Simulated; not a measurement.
# Ba3V2O8: what each run costs

Cell: 13 atoms, space group R-3m, a = 7.837 Å, b = 7.837 Å, c = 7.837 Å, α = 43.14°, β = 43.14°, γ = 43.14°.

All runs are DFT with the program on 1 thread of Intel Xeon 6975P-C (Granite Rapids) (x86_64; 16 cores open to the job, memory cap 2.5 GiB, no GPU), a shared host.

Task: Rank the runs by wall time, shortest first.
A. relaxation of the ions, PBE, 420 eV, 5×5×5 k-points, smearing 0.02 eV
B. single point at relaxed positions, r2SCAN, 500 eV, 5×5×5 k-points, smearing 0.02 eV
C. single point, PBE, 420 eV, 5×5×5 k-points, smearing 0.02 eV

Result: C (16 s, 0.69 GiB), B (30 s, 1.6 GiB), A (57 s, 0.69 GiB).
